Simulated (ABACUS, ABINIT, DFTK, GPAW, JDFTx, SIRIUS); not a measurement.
# HgF2: programs and potentials compared

```
CELL_PARAMETERS angstrom
0.00000 2.77000 2.77000
2.77000 0.00000 2.77000
2.77000 2.77000 0.00000
ATOMIC_POSITIONS crystal
Hg 0.98158 0.00135 0.00099
F 0.75541 0.74849 0.74728
F 0.25598 0.25760 0.24330
```

Atoms were shifted at random by some hundredths of an Å from the given cell, which wasn't relaxed again for these runs.

Alike in all runs: task single point; functional PBEsol; k mesh 8 × 8 × 8; occupations fermi-dirac, width 0.05 eV; no spin polarisation; no spin-orbit coupling. Pressure is positive in compression and, in plane waves, holds the error of the finite cutoff.

| program and potentials | plane-wave cutoff (eV) | notes | band gap (eV) | pressure (GPa) | largest force (eV/Å) | energy over the undisturbed cell (meV/atom) |
| --- | --- | --- | --- | --- | --- | --- |
| DFTK, PseudoDojo SR PBEsol 0.4.1 standard (PBEsol) | 1143 | 11.33 valence electrons an atom on average | 0.77 | -0.03 | 0.355 | - |
| SIRIUS, PseudoDojo 0.4.1 PBEsol standard (scalar relativistic) | 1152 | 11.33 valence electrons an atom on average | 0.77 | -0.03 | 0.354 | - |
| ABINIT, PseudoDojo NC SR PBEsol v0.4.1 standard | 1143 | 11.33 valence electrons an atom on average | 0.77 | -0.03 | 0.355 | 5.48 |
| JDFTx, PseudoDojo-SR-PBEsol-0.4.1-standard with smoothed tails | 1143 | 11.33 valence electrons an atom on average | 0.77 | -0.03 | 0.355 | 5.48 |
| GPAW, PAW data sets generated for this functional | 800 | 10.67 valence electrons an atom on average | 0.93 | -0.57 | 0.390 | 6.03 |
| ABACUS, PseudoDojo NC SR 0.4.1 PBEsol standard, plane waves | 1143 | 11.33 valence electrons an atom on average | 0.77 | -0.03 | 0.354 | 5.48 |

Force on atom 1 (Hg), eV/Å:

```tsv
program and potentials	x	y	z
DFTK, PseudoDojo SR PBEsol 0.4.1 standard (PBEsol)	-0.054	0.206	0.284
SIRIUS, PseudoDojo 0.4.1 PBEsol standard (scalar relativistic)	-0.054	0.205	0.284
ABINIT, PseudoDojo NC SR PBEsol v0.4.1 standard	-0.054	0.205	0.284
JDFTx, PseudoDojo-SR-PBEsol-0.4.1-standard with smoothed tails	-0.054	0.206	0.284
GPAW, PAW data sets generated for this functional	-0.059	0.226	0.313
ABACUS, PseudoDojo NC SR 0.4.1 PBEsol standard, plane waves	-0.054	0.205	0.284
```

The band gap spans 0.77 (SIRIUS, PseudoDojo 0.4.1 PBEsol standard (scalar relativistic)) to 0.93 eV (GPAW, PAW data sets generated for this functional). The pressure spans -0.57 (GPAW, PAW data sets generated for this functional) to -0.03 GPa (JDFTx, PseudoDojo-SR-PBEsol-0.4.1-standard with smoothed tails). Spin-orbit coupling, left out here, moves the band edges of heavy atoms.

The functional is the same throughout but for its coding, so the spread measures potentials, basis and numerics; runs on potential files found faulty are left out.

Wall times with 3 atoms in the input: PBEsol single point in GPAW, 6.5 min on one thread. The hosts were shared with other jobs, which can slow a run.
